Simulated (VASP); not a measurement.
# EuSe under changes of volume

One of the cells (27.458 Å³/atom); the others are scaled copies at fixed shape and fractional positions:

```xyz
2
Lattice="3.8010 0.0000 0.0000 0.0000 3.8010 0.0000 0.0000 0.0000 3.8010" Properties=species:S:1:pos:R:3 pbc="T T T"
Eu    0.0000    0.0000    0.0000
Se    1.9005    1.9005    1.9005
```

The cell comes from a database or a generator and needn't be the stable form of this composition.

| Property | Result |
| --- | --- |
| Program | VASP 6.6.1 |
| Functional | PBE |
| Potentials or basis | VASP PAW PBE potentials, release 64 (Eu, Se) |
| Cutoff | 520 eV |
| k mesh | 7 × 7 × 7 |
| Occupations | fermi-dirac, width 0.05 eV |
| Spin | collinear spin, ferromagnetic start |
| Starting moments | [7.0, 0.0] μB |

| volume (Å³/atom) | energy over the lowest point (meV/atom) | pressure (GPa) |
| --- | --- | --- |
| 25.305 | 1.97 | 1.0 |
| 25.843 | 0.00 | 0.0 |
| 26.382 | 1.45 | -1.0 |
| 27.458 | 13.03 | -2.6 |
| 27.997 | ? | ? |
| 28.535 | 34.40 | -3.9 |

Task: What does the run at 27.997 Å³/atom give?

Result: Energy over the lowest point 22.60 meV/atom; pressure -3.3 GPa.

Worked out: A Birch-Murnaghan fit of order 3 (a polynomial in V^(-2/3)) to the other rows has its minimum at 25.88 Å³/atom with B0 = V·E''(V) = 48 GPa and B' = 4.3. It gives 22.64 meV/atom at 27.997 Å³/atom, against the run's 22.60, and -dE/dV = -3.2 GPa, against -3.3.

Energies are extrapolated to zero smearing.

Caveats: a cell with one magnetic atom can't hold antiferromagnetic order, which such compounds often take; without U or exact exchange the f levels are misplaced, which can close gaps and shift moments and volumes.

Run times: 6 timed runs behind this (PBE equation of state; inputs of 2 atoms) took 29 to 48 s of wall time each (median 33 s), on one MPI rank of Intel Xeon 6975P-C (Granite Rapids). Launch command: `mpirun -np 1 vasp_std > vasp.out`. The hosts were shared, so the times are rough.
